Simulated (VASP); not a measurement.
A run of VASP 6.6.1 is set up as follows.

INCAR

```
SYSTEM = CaC2
PREC = Accurate ; ENCUT = 600
EDIFF = 1E-7 ; ISMEAR = 0
SIGMA = 0.03 ; LREAL = .FALSE.
LASPH = .TRUE. ; NELM = 80
ALGO = Normal ; ISIF = 4
LWAVE = .FALSE. ; LCHARG = .FALSE.
GGA = PS ; IBRION = 2
NSW = 40 ; EDIFFG = -0.01
```

Contents of KPOINTS:

```
regular mesh
0
G
  10 10 10
  0 0 0
```

File POSCAR:

```
CaC2                                    
1.0
   -1.8991556094      1.8991556094      3.1507482337
    1.8991556094     -1.8991556094      3.1507482337
    1.8991556094      1.8991556094     -3.1507482337
  Ca              C             
     1     2
Direct
     1.0000000000000000    1.0000000000000000    0.0000000000000000
     0.5994265928922601    0.5994265928922601    0.0000000000000000
     0.4005734071077399    0.4005734071077399    1.0000000000000000
```

Potentials or basis: VASP PAW PBE potentials, release 64 (Ca_sv, C).

Run with:

```bash
$ cat potpaw_PBE.64/Ca_sv/POTCAR potpaw_PBE.64/C/POTCAR > POTCAR
$ mpirun -np 1 vasp_std > vasp.out
```

Question: Estimate the band gap on the k mesh.

Answer: 0.96 eV, indirect (least direct gap 2.11 eV).

Question: Estimate the energy gained by relaxing.

Answer: 0.8 meV/atom.

Forces on the atoms (eV/Å):
```
Ca   0.000  0.000  0.000
C    0.000  0.000  0.006
C    0.000  0.000 -0.006
```

Caveat: the standard files for N, O and F lose accuracy on very short bonds; the PAW data sets were made with another functional, which shifts forces and pressure a little. A k mesh can miss the band edges.

The PBEsol relaxation behind this (3 atoms in its input) took 2.4 min on one MPI rank of Intel Xeon 6975P-C (Granite Rapids). The host was shared with other jobs, which can slow a run.
